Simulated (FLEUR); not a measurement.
An input for FLEUR MaX-R8.1 (patched build s14) (SiRh):

File inp.xml:

```xml
<?xml version="1.0" encoding="UTF-8" standalone="no"?>
<fleurInput fleurInputVersion="0.39">
   <comment>
      SiRh                                                                                                
   </comment>
   <calculationSetup>
      <cutoffs Kmax="3.0" Gmax="10.8" GmaxXC="10.8" numbands="0"/>
      <scfLoop itmax="60" minDistance="0.0002" maxIterBroyd="50" imix="Broyden1" alpha="0.05" precondParam="0.0" spinf="2.0"/>
      <coreElectrons ctail="T" frcor="F" kcrel="0" coretail_lmax="0"/>
      <xcFunctional name="pw91" relativisticCorrections="F"/>
      <magnetism jspins="1"/>
      <soc l_soc="F" theta="0.0" phi="0.0" spav="F"/>
      <expertModes spex="0" secvar="F"/>
      <geometryOptimization l_f="F" forcealpha="1.0" forcemix="BFGS" epsdisp="0.00001" epsforce="0.00001"/>
      <ldaU l_linMix="F" mixParam="0.05" spinf="1.0"/>
   </calculationSetup>
   <cell>
      <bzIntegration valenceElectrons="29.0" mode="gauss" fermiSmearingEnergy="0.00734986">
         <kPointListSelection listName="default-1"/>
         <!-- k-points included here -->
         <xi:include xmlns:xi="http://www.w3.org/2001/XInclude" href="kpts.xml"> </xi:include>
      </bzIntegration>
      <!-- symmetry operations included here -->
      <xi:include xmlns:xi="http://www.w3.org/2001/XInclude" href="sym.xml"> </xi:include>
      <bulkLattice scale="1.0">
         <bravaisMatrix>
            <row-1>    5.6370681474907967     0.0000000000000000     0.0000000000000000</row-1>
            <row-2>    0.0000000000000000     5.6370681474907967     0.0000000000000000</row-2>
            <row-3>    0.0000000000000000     0.0000000000000000     5.6370681474907967</row-3>
         </bravaisMatrix>
      </bulkLattice>
   </cell>
   <atomSpecies>
      <species name="Rhodium (Rh)" element="Rh" atomicNumber="45">
         <mtSphere radius="2.58" gridPoints="853" logIncrement="0.015"/>
         <atomicCutoffs lmax="10" lnonsphr="8"/>
         <electronConfig flipSpins="F">
            <coreConfig>(1s1/2) (2s1/2) (2p1/2) (2p3/2) (3s1/2) (3p1/2) (3p3/2) (3d3/2) (3d5/2)</coreConfig>
            <valenceConfig>(4s1/2) (4p1/2) (4p3/2) (5s1/2) (4d3/2) (4d5/2)</valenceConfig>
            <stateOccupation state="(5s1/2)" spinUp="0.500000" spinDown="0.500000"/>
            <stateOccupation state="(4d3/2)" spinUp="1.600000" spinDown="1.600000"/>
            <stateOccupation state="(4d5/2)" spinUp="2.400000" spinDown="2.400000"/>
         </electronConfig>
         <energyParameters s="5" p="5" d="4" f="4"/>
         <ldaU l="2" U="3.5" J="0.9" l_amf="F"/>
         <lo type="SCLO" l="0" n="4" eDeriv="0"/>
         <lo type="SCLO" l="1" n="4" eDeriv="0"/>
         <lo type="SCLO" l="1" n="4" eDeriv="1"/>
         <lo type="SCLO" l="3" n="4" eDeriv="2"/>
      </species>
      <species name="Silicon (Si)" element="Si" atomicNumber="14">
         <mtSphere radius="1.94" gridPoints="641" logIncrement="0.018"/>
         <atomicCutoffs lmax="8" lnonsphr="6"/>
         <electronConfig flipSpins="F">
            <coreConfig>(1s1/2)</coreConfig>
            <valenceConfig>(2s1/2) (2p1/2) (2p3/2) (3s1/2) (3p1/2) (3p3/2)</valenceConfig>
            <stateOccupation state="(3p1/2)" spinUp="0.333333" spinDown="0.333333"/>
            <stateOccupation state="(3p3/2)" spinUp="0.666667" spinDown="0.666667"/>
         </electronConfig>
         <energyParameters s="3" p="3" d="3" f="4"/>
         <lo type="SCLO" l="0" n="2" eDeriv="0"/>
         <lo type="SCLO" l="1" n="2" eDeriv="0"/>
         <lo type="SCLO" l="2" n="3" eDeriv="2"/>
         <lo type="SCLO" l="3" n="4" eDeriv="2"/>
      </species>
   </atomSpecies>
   <atomGroups>
      <atomGroup species="Rhodium (Rh)">
         <relPos label="                   1">.0000000000 .0000000000 .0000000000</relPos>
         <force calculate="T" relaxXYZ="TTT"/>
      </atomGroup>
      <atomGroup species="Silicon (Si)">
         <relPos label="                   2">1.000/2.000 1.000/2.000 1.000/2.000</relPos>
         <force calculate="T" relaxXYZ="TTT"/>
      </atomGroup>
   </atomGroups>
   <output dos="F" band="F" slice="F">
      <checks vchk="F" cdinf="F"/>
      <bandDOS minEnergy="-.5*Htr" maxEnergy="0.5*Htr" sigma="0.015" storeEVData="T"/>
      <vacuumDOS vacdos="F" integ="F" star="F" nstars="0" locx1="0.0" locy1="0.0" locx2="0.0" locy2="0.0" nstm="0" tworkf="0.0"/>
      <unfoldingBand unfoldBand="F" supercellX="1" supercellY="1" supercellZ="1"/>
      <plotting iplot="0" polar="F">
         <plot TwoD="T" vec1="  1.0  0.0  0.0" vec2="  0.0  1.0  0.0" vec3="  0.0  0.0  1.0" zero="  0.0  0.0  0.0" file="plot"/>
      </plotting>
      <chargeDensitySlicing numkpt="0" minEigenval="0.0" maxEigenval="0.0" nnne="0" pallst="F"/>
      <specialOutput eonly="F"/>
      <magneticCircularDichroism mcd="F" energyLo="-10.0" energyUp="0.0"/>
   </output>
  <!-- We include the file relax.xml here to enable relaxations (see documentation) -->
  <xi:include xmlns:xi="http://www.w3.org/2001/XInclude" href="relax.xml"> <xi:fallback/> </xi:include>
</fleurInput>
```

File crystal.txt:

```
SiRh
&input cartesian=F /
2.9830080000  0.0000000000  0.0000000000
0.0000000000  2.9830080000  0.0000000000
0.0000000000  0.0000000000  2.9830080000
1.8897261246
1.0 1.0 1.0

2
45 0.0000000000  0.0000000000  0.0000000000
14 0.5000000000  0.5000000000  0.5000000000

&kpt div1=9 div2=9 div3=9 gamma=T /
```

Potentials or basis: all-electron, FLAPW.

Launch:

```bash
$ inpgen -f crystal.txt -profile fastHighL
$ # inp.xml edited to the form shown
$ fleur
```

Question: Does this run start?

Answer: The run stopped without a result. It printed:

Output:

```text
Welcome to FLEUR        (www.flapw.de)
      MaX-Release 8.1          (www.max-centre.eu)

 ========== k-point set info ==========
 Selected k-point list: default-1
 k-point list type: mesh
 9 x 9 x 9
 Number of k points: 35

 ------------Calculation Setup---------------------------
 Number of OMP-threads    :            1
 Number of basis functions:          144
 Approximate size of matrices (H+S) per k-point:         0.000 GB
 --------------------------------------------------------
 no density matrix found ... skipping LDA+U
**************FLEUR-Error*****************
Error message: Broyden 1/2 method not implemented
*****************************************
 Last known location:
 Last timer:Mixing
 Timerstack:
 Timer:Charge Density Mixing
 Timer:Iteration
 Timer:Total Run
 *****************************************

STOP 1
```

Cost: the FLEUR run behind this (2 atoms in its input, one SCF iteration) lasted 0.9 s of wall time on one thread of Intel Xeon at 2.6 GHz (Ice Lake). Command: `inpgen -f crystal.txt -profile fastHighL; fleur`. The host was shared, so the time is rough.
